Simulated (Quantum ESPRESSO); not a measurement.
# Cu2Se (Berzelianite) (F-43m) in Quantum ESPRESSO: reference runs

How does Cu2Se (Berzelianite) come out in PBE? The cell is run as given and disturbed, and energy against volume gives the equilibrium volume and stiffness.

All numbers are computed with Quantum ESPRESSO 7.5; they aren't measurements. Logs are shortened: lines on timing, memory, paths and dates and some standing lists are left out, and cuts for length are marked.

**1. The crystal as given**

The structure is cubic, space group F-43m (No. 216). Conventional cell: a = 5.840 Å, b = 5.840 Å, c = 5.840 Å, α = 90.00°, β = 90.00°, γ = 90.00°. Se (site symmetry -43m) is surrounded by 4 Cu at 2.53 Å. Around Cu (site symmetry -43m) lie 4 Cu at 2.53 Å. Around Cu (site symmetry -43m) lie 4 Se at 2.53 Å and 4 Cu at 2.53 Å.

**2. Single point, PBE**

Input file pw.in:

```
&CONTROL
  calculation = 'scf'
  prefix = 'pwscf'
  outdir = './tmp'
  pseudo_dir = './pseudo'
  tprnfor = .true.
  tstress = .true.
  disk_io = 'nowf'
/
&SYSTEM
  ibrav = 0
  nat = 3
  ntyp = 2
  ecutwfc = 55
  ecutrho = 440
  nbnd = 21
  occupations = 'smearing'
  smearing = 'fd'
  degauss = 0.00367493
/
&ELECTRONS
  conv_thr = 6d-10
  electron_maxstep = 120
  mixing_beta = 0.5
/
ATOMIC_SPECIES
Se    78.9710 Se_pbe_v1.uspp.F.UPF
Cu    63.5460 Cu.paw.z_11.ld1.psl.v1.0.0-low.upf
CELL_PARAMETERS angstrom
   0.0000000000    2.9200000000    2.9200000000
   2.9200000000    0.0000000000    2.9200000000
   2.9200000000    2.9200000000    0.0000000000
ATOMIC_POSITIONS crystal
Se     0.0000000000    0.0000000000    0.0000000000
Cu     0.5000000000    0.5000000000    0.5000000000
Cu     0.7500000000    0.7500000000    0.7500000000
K_POINTS automatic
8 8 8 0 0 0
```

Potentials or basis: SSSP 1.3 efficiency PBE.

The run is started by

```console
OMP_NUM_THREADS=1 pw.x -in pw.in > pw.out
```

pw.out:

```text
This program is part of the open-source Quantum ESPRESSO suite
     for quantum simulation of materials; please cite
         "P. Giannozzi et al., J. Phys.:Condens. Matter 21 395502 (2009);
         "P. Giannozzi et al., J. Phys.:Condens. Matter 29 465901 (2017);
         "P. Giannozzi et al., J. Chem. Phys. 152 154105 (2020);
     in publications or presentations arising from this work. More details at

     file Cu.paw.z_11.ld1.psl.v1.0.0-low.upf: wavefunction(s)  4S 3D renormalized
     Message from routine setup:
     using ibrav=0 with symmetry is DISCOURAGED, use correct ibrav instead

     Subspace diagonalization in iterative solution of the eigenvalue problem:
     a serial algorithm will be used

     G-vector sticks info
     --------------------
     sticks:   dense  smooth     PW     G-vecs:    dense   smooth      PW
     Sum        1843     925    283                52345    18499    3119

     Using Slab Decomposition

     bravais-lattice index     =            0
     lattice parameter (alat)  =       7.8036  a.u.
     unit-cell volume          =     336.0278 (a.u.)^3
     number of atoms/cell      =            3
     number of atomic types    =            2
     number of electrons       =        28.00
     number of Kohn-Sham states=           21
     kinetic-energy cutoff     =      55.0000  Ry
     charge density cutoff     =     440.0000  Ry
     scf convergence threshold =      6.0E-10
     mixing beta               =       0.5000
     number of iterations used =            8  plain     mixing
     Exchange-correlation= SLA  PW   PBX  PBC
                           (   1   4   3   4   0   0   0)

     celldm(1)=   7.803631  celldm(2)=   0.000000  celldm(3)=   0.000000
     celldm(4)=   0.000000  celldm(5)=   0.000000  celldm(6)=   0.000000

     crystal axes: (cart. coord. in units of alat)
               a(1) = (   0.000000   0.707107   0.707107 )
               a(2) = (   0.707107   0.000000   0.707107 )
               a(3) = (   0.707107   0.707107   0.000000 )

     reciprocal axes: (cart. coord. in units 2 pi/alat)
               b(1) = ( -0.707107  0.707107  0.707107 )
               b(2) = (  0.707107 -0.707107  0.707107 )
               b(3) = (  0.707107  0.707107 -0.707107 )

     PseudoPot. # 1 for Se read from file:
     Se_pbe_v1.uspp.F.UPF
     Pseudo is Ultrasoft + core correction, Zval =  6.0
     Generated by new atomic code, or converted to UPF format
     Using radial grid of  877 points,  6 beta functions with:
                l(1) =   0
                l(2) =   0
                l(3) =   1
                l(4) =   1
                l(5) =   2
                l(6) =   2
     Q(r) pseudized with  8 coefficients,  rinner =    1.300   1.300   1.300
                                                       1.300   1.300

     PseudoPot. # 2 for Cu read from file:
     Cu.paw.z_11.ld1.psl.v1.0.0-low.upf
     Pseudo is Projector augmented-wave + core cor, Zval = 11.0
     Generated using &quot;atomic&quot; code by A. Dal Corso  v.6.3MaX
     Shape of augmentation charge: PSQ
     Using radial grid of 1199 points,  6 beta functions with:
                l(1) =   0
                l(2) =   0
                l(3) =   1
                l(4) =   1
                l(5) =   2
                l(6) =   2
     Q(r) pseudized with 0 coefficients

     atomic species   valence    mass     pseudopotential
     Se                6.00    78.97100     Se( 1.00)
     Cu               11.00    63.54600     Cu( 1.00)

     24 Sym. Ops. (no inversion) found

   Cartesian axes

     site n.     atom                  positions (alat units)
         1        Se     tau(   1) = (   0.0000000   0.0000000   0.0000000  )
         2        Cu     tau(   2) = (   0.7071068   0.7071068   0.7071068  )
         3        Cu     tau(   3) = (   1.0606602   1.0606602   1.0606602  )

     number of k points=    29  Fermi-Dirac smearing, width (Ry)=  0.0037
                       cart. coord. in units 2pi/alat
        k(    1) = (   0.0000000   0.0000000   0.0000000), wk =   0.0039062
        k(    2) = (   0.0883883   0.0883883  -0.0883883), wk =   0.0312500
        k(    3) = (   0.1767767   0.1767767  -0.1767767), wk =   0.0312500
        k(    4) = (   0.2651650   0.2651650  -0.2651650), wk =   0.0312500
        k(    5) = (  -0.3535534  -0.3535534   0.3535534), wk =   0.0156250
        k(    6) = (   0.1767767   0.0000000   0.0000000), wk =   0.0234375
[... 21 lines left out ...]
        k(   28) = (  -0.7071068   0.1767767   0.0000000), wk =   0.0468750
        k(   29) = (  -0.7071068   0.3535534   0.0000000), wk =   0.0234375

     Dense  grid:    52345 G-vectors     FFT dimensions: (  54,  54,  54)

     Smooth grid:    18499 G-vectors     FFT dimensions: (  40,  40,  40)

     Initial potential from superposition of free atoms

     starting charge      27.9995, renormalised to      28.0000
     Starting wfcs are   22 randomized atomic wfcs
     Checking if some PAW data can be deallocated...

     Self-consistent Calculation

     iteration #  1     ecut=    55.00 Ry     beta= 0.50
     Davidson diagonalization with overlap
     ethr =  1.00E-02,  avg # of iterations =  5.0

     Threshold (ethr) on eigenvalues was too large:
     Diagonalizing with lowered threshold

     Davidson diagonalization with overlap
     ethr =  8.98E-05,  avg # of iterations =  4.4

     total energy              =    -469.77541761 Ry
     estimated scf accuracy    <       0.02687196 Ry
[... 12 lines left out ...]
     total energy              =    -469.78570628 Ry
     estimated scf accuracy    <       0.00173304 Ry

     iteration #  4     ecut=    55.00 Ry     beta= 0.50
     Davidson diagonalization with overlap
     c_bands:  1 eigenvalues not converged
     ethr =  6.19E-06,  avg # of iterations =  5.0

     total energy              =    -469.78576248 Ry
     estimated scf accuracy    <       0.00187327 Ry

     iteration #  5     ecut=    55.00 Ry     beta= 0.50
     Davidson diagonalization with overlap
     ethr =  6.19E-06,  avg # of iterations =  1.6
[... 32 lines left out ...]
     iteration # 10     ecut=    55.00 Ry     beta= 0.50
     Davidson diagonalization with overlap
     ethr =  1.05E-11,  avg # of iterations =  4.4

     End of self-consistent calculation

          k = 0.0000 0.0000 0.0000 (  2277 PWs)   bands (ev):

    -5.1930   4.8766   4.8766   4.8766   5.9445   5.9445   6.8070   6.8070
     6.8070   7.4168   7.5104   7.5104   8.9137   8.9137   8.9137  14.4752
    14.4752  14.4752  17.4472  17.4472  17.5405

          k = 0.0884 0.0884-0.0884 (  2313 PWs)   bands (ev):
[... 19 lines left out ...]
    -4.4064   2.3156   4.7024   4.7024   6.0020   6.0903   6.0903   6.8269
     6.8269   7.4520   7.4520   7.5365   8.9392   8.9392   9.9525  13.0341
    13.0341  13.7156  18.3997  19.9370  19.9370

          k = 0.1768 0.0000 0.0000 (  2309 PWs)   bands (ev):

    -5.0620   4.2721   4.8962   4.8962   5.9751   6.0013   6.5687   6.7117
     6.7117   7.4714   7.4889   7.6122   8.7396   8.7396   9.7468  13.4692
    14.5874  14.5874  15.5654  18.3312  18.3312

          k = 0.2652 0.0884-0.0884 (  2313 PWs)   bands (ev):
[... 25 lines left out ...]
    -4.6708   3.1585   4.7179   4.7227   6.0567   6.1243   6.1575   6.5860
     6.7038   7.3834   7.5367   7.7024   8.2687   9.0322  10.6889  12.7575
    13.6717  13.9612  16.8638  17.8999  19.2448

          k = 0.0000-0.1768 0.1768 (  2301 PWs)   bands (ev):

    -4.9424   3.8880   4.7747   4.8608   6.0257   6.0541   6.3799   6.5994
     6.7506   7.4475   7.5316   7.6899   8.5320   9.0505  10.0160  13.3546
    14.0346  14.1611  16.2551  17.4923  18.1821

          k = 0.3536 0.0000 0.0000 (  2293 PWs)   bands (ev):

    -4.7288   3.4092   4.9605   4.9605   5.9173   6.1541   6.3314   6.5088
     6.5088   7.3620   7.4581   7.6188   8.2773   8.2773  10.2560  12.7305
    14.5605  15.2840  15.2840  20.1055  20.4051

          k = 0.4419 0.0884-0.0884 (  2327 PWs)   bands (ev):
[... 13 lines left out ...]
    -4.2894   2.8778   4.0814   4.7847   5.8290   6.1209   6.1992   6.5106
     6.6029   7.2669   7.5191   7.5788   7.7258   8.3301  10.8850  12.9012
    14.3998  15.0469  17.5571  18.6107  19.9507

          k = 0.0000-0.3536 0.3536 (  2325 PWs)   bands (ev):

    -4.4441   2.9612   4.3388   4.7244   5.9441   6.1321   6.1901   6.5075
     6.6201   7.2758   7.5542   7.7067   7.8002   8.7616  11.3128  12.4443
    13.9219  14.2260  17.2883  19.3416  19.9786

          k = 0.5303 0.0000 0.0000 (  2321 PWs)   bands (ev):

    -4.3700   2.9694   5.0608   5.0608   5.7527   5.9609   6.3207   6.3207
     6.3452   7.2147   7.4003   7.5126   7.7971   7.7971   9.3349  12.8203
    15.8057  16.5198  16.5198  20.8238  22.3430

          k =-0.0884-0.6187 0.6187 (  2315 PWs)   bands (ev):

    -4.2454   2.9719   4.6418   5.0388   5.6553   5.9768   6.2362   6.2470
     6.4787   7.2516   7.3814   7.4889   7.6284   7.6885   9.5201  12.9874
    15.9783  16.5133  17.1431  21.0251  21.4797

          k = 0.0000-0.5303 0.5303 (  2319 PWs)   bands (ev):

    -4.2124   3.1641   3.9098   4.9143   5.6648   6.1414   6.2384   6.2882
     6.5150   7.3022   7.4708   7.5260   7.5849   7.8121  10.2048  13.4532
    15.6054  15.8932  16.3267  19.5410  21.3278

          k =-0.7071 0.0000 0.0000 (  2298 PWs)   bands (ev):

    -4.2135   2.9033   5.1200   5.1200   5.5190   5.7916   6.2381   6.2381
     6.4482   7.1299   7.3686   7.4578   7.5980   7.5980   9.0400  12.7308
    16.9397  17.3521  17.3521  21.3047  21.6622

          k = 0.3536 0.1768 0.0000 (  2315 PWs)   bands (ev):

    -4.6436   3.2301   4.7442   4.7996   6.0296   6.1274   6.1890   6.4830
     6.6221   7.3543   7.5162   7.7059   8.0933   8.5699  10.8717  12.5012
    13.8119  14.7800  16.1832  19.4464  19.7239

          k =-0.2652-0.4419 0.6187 (  2313 PWs)   bands (ev):
[... 19 lines left out ...]
    -4.2266   3.1241   4.0801   4.7104   5.7005   6.1133   6.1703   6.3263
     6.6188   7.2945   7.4444   7.5236   7.6100   7.7557  10.9306  13.2395
    14.2064  16.0131  17.2419  19.4401  21.3726

          k = 0.0000-0.3536 0.5303 (  2308 PWs)   bands (ev):

    -4.2592   3.0886   3.9973   4.7095   5.7625   6.1297   6.1850   6.3841
     6.6241   7.2511   7.5016   7.5759   7.6424   7.9559  11.6035  12.4794
    14.1757  15.7138  17.3636  18.6228  21.1562

          k =-0.7071 0.1768 0.0000 (  2312 PWs)   bands (ev):

    -4.2013   3.0735   4.5561   4.6849   5.6146   6.0417   6.1680   6.2743
     6.5474   7.2432   7.4091   7.4417   7.5830   7.6277   9.9617  13.1895
    15.3779  16.3811  17.6380  20.4810  21.4881

          k =-0.7071 0.3536 0.0000 (  2328 PWs)   bands (ev):

    -4.1891   3.3729   4.0217   4.3838   5.6421   6.1271   6.1372   6.2748
     6.6898   7.2841   7.4205   7.4572   7.5720   7.6192  11.7174  13.0465
    13.8868  15.6100  18.0710  19.4500  21.5814

     the Fermi energy is     9.1515 ev

!    total energy              =    -469.78603225 Ry
     estimated scf accuracy    <          6.9E-11 Ry
     smearing contrib. (-TS)   =      -0.00026815 Ry
     internal energy E=F+TS    =    -469.78576410 Ry

     The total energy is F=E-TS. E is the sum of the following terms:
     one-electron contribution =     -99.32317218 Ry
     hartree contribution      =      83.89983448 Ry
     xc contribution           =    -119.02081417 Ry
     ewald contribution        =    -155.70499835 Ry
     one-center paw contrib.   =    -179.63661387 Ry

     convergence has been achieved in  10 iterations

     Forces acting on atoms (cartesian axes, Ry/au):

     atom    1 type  1   force =     0.00000000    0.00000000    0.00000000
     atom    2 type  2   force =     0.00000000    0.00000000    0.00000000
     atom    3 type  2   force =    -0.00000000    0.00000000    0.00000000

     Total force =     0.000000     Total SCF correction =     0.000000

     Computing stress (Cartesian axis) and pressure

          total   stress  (Ry/bohr**3)                   (kbar)     P=      -18.84
  -0.00012808  -0.00000000  -0.00000000          -18.84       -0.00       -0.00
  -0.00000000  -0.00012808  -0.00000000           -0.00      -18.84       -0.00
  -0.00000000  -0.00000000  -0.00012808           -0.00       -0.00      -18.84

=------------------------------------------------------------------------------=
   JOB DONE.
=------------------------------------------------------------------------------=
```

It took 48 s on 1 thread of Intel Xeon Platinum 8375C at 2.90GHz (Ice Lake), shared host; peak memory 0.25 GiB.

What came out:

```
Free energy            : -6391.7646 eV
Pressure               : -1.9 GPa
Band gap on the k mesh : none (metal or under the smearing width)
```

Levels at points of the mesh, in eV from the Fermi level:
```tsv
k point	band 10	band 11	band 12	band 13	band 14	band 15	band 16	band 17	band 18	band 19
(0.00, 0.00, 0.00)	-1.73	-1.64	-1.64	-0.24	-0.24	-0.24	5.32	5.32	5.32	8.30
(0.00, 0.00, -0.50)	-1.70	-1.70	-1.61	-0.21	-0.21	0.80	3.88	3.88	4.56	9.25
(0.00, -0.50, -0.50)	-2.02	-1.78	-1.69	-1.55	-1.55	-0.11	3.58	7.79	8.20	8.20
```

Caveat: the run has no spin polarisation.

**3. Single point, PBE (atoms moved at random, drawn with an rms of 0.05 Å)**

pw.in, as its differences from that of step 2:

```diff
@@ -33,5 +33,5 @@
 ATOMIC_POSITIONS crystal
-Se     0.0000000000    0.0000000000    0.0000000000
-Cu     0.5000000000    0.5000000000    0.5000000000
-Cu     0.7500000000    0.7500000000    0.7500000000
+Se    -0.0054790000    0.0052920000    0.0003210000
+Cu     0.4978810000    0.5048580000    0.5058910000
+Cu     0.7697100000    0.7383710000    0.7502440000
 K_POINTS automatic
```

Potentials or basis: SSSP 1.3 efficiency PBE.

The run is started by

```console
OMP_NUM_THREADS=1 pw.x -in pw.in > pw.out
```

pw.out:

```text
This program is part of the open-source Quantum ESPRESSO suite
     for quantum simulation of materials; please cite
         "P. Giannozzi et al., J. Phys.:Condens. Matter 21 395502 (2009);
         "P. Giannozzi et al., J. Phys.:Condens. Matter 29 465901 (2017);
         "P. Giannozzi et al., J. Chem. Phys. 152 154105 (2020);
     in publications or presentations arising from this work. More details at

     file Cu.paw.z_11.ld1.psl.v1.0.0-low.upf: wavefunction(s)  4S 3D renormalized

     Subspace diagonalization in iterative solution of the eigenvalue problem:
     a serial algorithm will be used

     G-vector sticks info
     --------------------
     sticks:   dense  smooth     PW     G-vecs:    dense   smooth      PW
     Sum        1843     925    283                52345    18499    3119

     Using Slab Decomposition

     bravais-lattice index     =            0
     lattice parameter (alat)  =       7.8036  a.u.
     unit-cell volume          =     336.0278 (a.u.)^3
     number of atoms/cell      =            3
     number of atomic types    =            2
[... 157 lines left out ...]

     End of self-consistent calculation

     Number of k-points >= 100: set verbosity='high' to print the bands.

     the Fermi energy is     9.1497 ev

!    total energy              =    -469.78497124 Ry
     estimated scf accuracy    <          2.4E-11 Ry
     smearing contrib. (-TS)   =      -0.00026010 Ry
     internal energy E=F+TS    =    -469.78471114 Ry

     The total energy is F=E-TS. E is the sum of the following terms:
     one-electron contribution =     -99.43424136 Ry
     hartree contribution      =      83.95081731 Ry
     xc contribution           =    -119.02267430 Ry
     ewald contribution        =    -155.64151337 Ry
     one-center paw contrib.   =    -179.63709943 Ry

     convergence has been achieved in  10 iterations

     Forces acting on atoms (cartesian axes, Ry/au):

     atom    1 type  1   force =    -0.00342162    0.00410674    0.00022836
     atom    2 type  2   force =    -0.00552744    0.00526866    0.00284337
     atom    3 type  2   force =     0.00894906   -0.00937540   -0.00307173

     Total force =     0.016506     Total SCF correction =     0.000003

     Computing stress (Cartesian axis) and pressure

          total   stress  (Ry/bohr**3)                   (kbar)     P=      -16.53
  -0.00011422  -0.00001702  -0.00000818          -16.80       -2.50       -1.20
  -0.00001702  -0.00011504   0.00003465           -2.50      -16.92        5.10
  -0.00000818   0.00003465  -0.00010785           -1.20        5.10      -15.87

=------------------------------------------------------------------------------=
   JOB DONE.
=------------------------------------------------------------------------------=
```

It took 4.8 min on 1 thread of Intel Xeon Platinum 8375C at 2.90GHz (Ice Lake), shared host; peak memory 0.43 GiB.

Results:

```yaml
Free_energy: -6391.7502 eV
Pressure: -1.7 GPa
Largest_force: 0.342 eV/Å
Band_gap_on_the_k_mesh: none (metal or under the smearing width)
```

Forces in eV/Å, atoms in the order of the input:
```
Se  -0.088  0.106  0.006
Cu  -0.142  0.135  0.073
Cu   0.230 -0.241 -0.079
```

Stress tensor (GPa, compression positive):
```
-1.68 -0.25 -0.12
-0.25 -1.69  0.51
-0.12  0.51 -1.59
```

Levels at points of the mesh, in eV from the Fermi level:
| k point | band 10 | band 11 | band 12 | band 13 | band 14 | band 15 | band 16 | band 17 | band 18 | band 19 |
| --- | --- | --- | --- | --- | --- | --- | --- | --- | --- | --- |
| (0.00, 0.00, 0.00) | -1.73 | -1.65 | -1.64 | -0.30 | -0.22 | -0.20 | 5.29 | 5.34 | 5.38 | 8.24 |
| (0.00, 0.00, -0.50) | -1.71 | -1.71 | -1.62 | -0.25 | -0.17 | 0.82 | 3.69 | 4.08 | 4.57 | 9.21 |
| (0.00, -0.50, -0.50) | -2.01 | -1.78 | -1.70 | -1.57 | -1.54 | -0.12 | 3.57 | 7.79 | 8.13 | 8.28 |
| (0.50, 0.50, 0.50) | -1.70 | -1.70 | -1.62 | -0.27 | -0.20 | 0.83 | 3.72 | 4.09 | 4.59 | 9.24 |
| (-0.50, 0.00, 0.00) | -1.67 | -1.66 | -1.53 | -0.19 | -0.15 | 0.72 | 3.75 | 3.90 | 4.51 | 9.26 |
| (0.00, -0.50, 0.00) | -1.73 | -1.72 | -1.67 | -0.28 | -0.20 | 0.87 | 3.77 | 4.07 | 4.61 | 9.21 |
| (-0.50, 0.00, -0.50) | -2.01 | -1.78 | -1.69 | -1.57 | -1.54 | -0.12 | 3.58 | 7.79 | 8.11 | 8.30 |
| (-0.50, -0.50, 0.00) | -2.02 | -1.78 | -1.69 | -1.55 | -1.54 | -0.12 | 3.57 | 7.79 | 8.18 | 8.23 |

Caveat: the run has no spin polarisation.

**4. Single point, PBE, 15.60 Å³/atom**

Input file pw.in:

```
&CONTROL
  calculation = 'scf'
  prefix = 'pwscf'
  outdir = './tmp'
  pseudo_dir = './pseudo'
  tprnfor = .true.
  tstress = .true.
  disk_io = 'nowf'
/
&SYSTEM
  ibrav = 0
  nat = 3
  ntyp = 2
  ecutwfc = 55
  ecutrho = 440
  nbnd = 21
  occupations = 'smearing'
  smearing = 'fd'
  degauss = 0.00367493
/
&ELECTRONS
  conv_thr = 6d-10
  electron_maxstep = 120
  mixing_beta = 0.5
/
ATOMIC_SPECIES
Se    78.9710 Se_pbe_v1.uspp.F.UPF
Cu    63.5460 Cu.paw.z_11.ld1.psl.v1.0.0-low.upf
CELL_PARAMETERS angstrom
   0.0000000000    2.8603914374    2.8603914374
   2.8603914374    0.0000000000    2.8603914374
   2.8603914374    2.8603914374    0.0000000000
ATOMIC_POSITIONS crystal
Se     0.0000000000    0.0000000000    0.0000000000
Cu     0.5000000000    0.5000000000    0.5000000000
Cu     0.7500000000    0.7500000000    0.7500000000
K_POINTS automatic
8 8 8 0 0 0
```

The run is started by

```console
OMP_NUM_THREADS=1 pw.x -in pw.in > pw.out
```

Wall time 53 s (1 thread of Intel Xeon Platinum 8375C at 2.90GHz (Ice Lake), shared host); peak memory 0.25 GiB.

The run converged. Its results:

* Free energy: -6391.7440 eV
* Pressure: 3.9 GPa
* Band gap on the k mesh: none (metal or under the smearing width)

Caveat: the run has no spin polarisation.

(Continued in part 2 of 2.)
